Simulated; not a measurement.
**BaFeO3 (Pm-3m): equation of state**

The task here is to estimate one member of a computed series from the others.

The COD entry's cell or inner coordinates are ideal or old and differ from later refinements, so a difference from it is no clean test against experiment.

Program: an electronic-structure code. Level of theory: DFT PBE, scalar-relativistic, plane waves, PAW. These are calculated values, not measurements.

Spin polarisation is switched off on purpose; where the compound carries moments, volume, stiffness and gap are then not the real material's.

### The system as given

It takes space group Pm-3m (No. 221, cubic). The conventional cell has a = 3.896 Å, b = 3.896 Å, c = 3.896 Å, α = 90.00°, β = 90.00°, γ = 90.00°. Ba (site symmetry m-3m) has 12 O at 2.75 Å as nearest neighbours. Fe (site symmetry m-3m) has 6 O at 1.95 Å as nearest neighbours. O (site symmetry 4/mmm) is surrounded by 2 Fe at 1.95 Å and 4 Ba at 2.75 Å.

Coordinates:

```
Ba Fe O
1.0
     3.89561    0.00000    0.00000
     0.00000    3.89561    0.00000
     0.00000    0.00000    3.89561
Ba Fe O
1 1 3
Direct
  0.00000 0.00000 0.00000
  0.50000 0.50000 0.50000
  0.50000 0.50000 0.00000
  0.00000 0.50000 0.50000
  0.50000 0.00000 0.50000
```

This cell comes from an earlier session at PBE: 11.824 Å³/atom at 0.01 GPa, on a 8×8×8 mesh.

Volume factors to run: 0.980, 1.020, 0.960, 1.040.

Set-up of the first run:

File input.yaml:

```yaml
crystal:
  lattice:
    - [3.8694626402, 0.0, 0.0]
    - [0.0, 3.8694626402, 0.0]
    - [0.0, 0.0, 3.8694626402]
  atoms:
    - { symbol: Ba, position: [0.0, 0.0, 0.0] }
    - { symbol: Fe, position: [0.5, 0.5, 0.5] }
    - { symbol: O, position: [0.5, 0.5, 0.0] }
    - { symbol: O, position: [0.0, 0.5, 0.5] }
    - { symbol: O, position: [0.5, 0.0, 0.5] }
basis:
  ecutwfc: 420
  ecutrho_ratio: 4
kpoints:
  mp_grid: { grid: [8, 8, 8] }
hamiltonian:
  xc: pbe
scf:
  occupations: { method: gaussian, width: 0.05 }
output:
  forces: true
  stress: true
  eigenvalues: true
```

Launch:

```
$ dft run input.yaml --threads 1 --pin off --max-ram 2560MiB --backend cpu --events-out ev --progress --plain --runs-dir out
```

Among the steps run: Volume × 0.980; Volume × 1.020; Scaling the volume by 0.960; Scaling the volume by 1.040.

One of the session's tables, all rows but one given; the rest of the session is left out.

It belongs to the step «Energy and pressure against volume». 

```
volume (Å³/atom)  energy (meV/atom)  pressure (GPa)
          11.351               9.78            6.96
          11.587                  ?               ?
          11.824               0.00            0.01
          12.060               2.22           -2.92
          12.297               8.54           -5.55
```

Estimate the missing values for volume (Å³/atom) = 11.587.

Worked estimate for «energy (meV/atom)». A straight line through the neighbours (11.351, 9.78) and (11.824, 0.00) gives 9.78 + (0.00 − 9.78) × (11.587 − 11.351) / (11.824 − 11.351) = 4.90; a parabola fitted to 3 rows on both sides gives 2.53.

As computed: energy (meV/atom): 2.31; pressure (GPa): 3.29. In «energy (meV/atom)» the line misses by +2.59 and the parabola by +0.22.

Time and hardware: 5 of the runs behind this (inputs of 5 atoms) needed 4.8 to 50 s of wall time each (median 5.7 s), on one thread of Arm Neoverse V1. The hosts were shared with other jobs. The program was a development build.
